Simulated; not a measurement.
## TiH2: strain energy, fitted

TiH2, Fm-3m, a = 4.376 Å. The structure is a Materials Project entry; whether it is the stable form wasn't checked. The program: PBEsol, PAW, 420 eV, Γ-centred 12×12×8 mesh on 6 atoms, Gaussian smearing 0.10 eV; no spin polarisation. Series: strain along c alone, the other axes held, atoms fixed by symmetry; x is the strain in per cent. The axes a, b, c are those of the computed cell (3.094, 3.094, 4.376 Å), along [1 1 0], [-1 1 0], [0 0 1] of the cell named above. y is the free energy over the unstrained cell, V0 = 6.983 Å³/atom.

```
x (%) y (meV/atom)
 -3.0          2.60
 -2.0          1.16
 -1.0          0.31
  0.0          0.00
  1.0          0.26
  2.0             ?
  3.0          2.49
```

Task: Fit y = c2 x² + c3 x³ to the other rows, turn c2 into a modulus, and predict the missing energy.

Result: Least squares on the rows shown. y = 0.2831 x² − 0.002127 x³. In eV per unit strain² c2 is 2.831; this is C33 with relaxed ions (E = ½ C33 V0 ε²): 2 × 2.831 × 160.2 / (6.983) = 130 GPa. Energies this small carry numerical noise of a few hundredths of a meV. At x = 2.0 the fit asked for gives 1.12 meV/atom. The run gave 1.08 meV/atom, so the fit is 0.04 meV/atom too high, a small miss on the scale of the series.

Time and hardware: 7 of the runs behind this (PBEsol single point; inputs of 6 atoms) took 3 to 4.7 s of wall time each (median 3.4 s), on one thread (processor not recorded). The program was a development build.
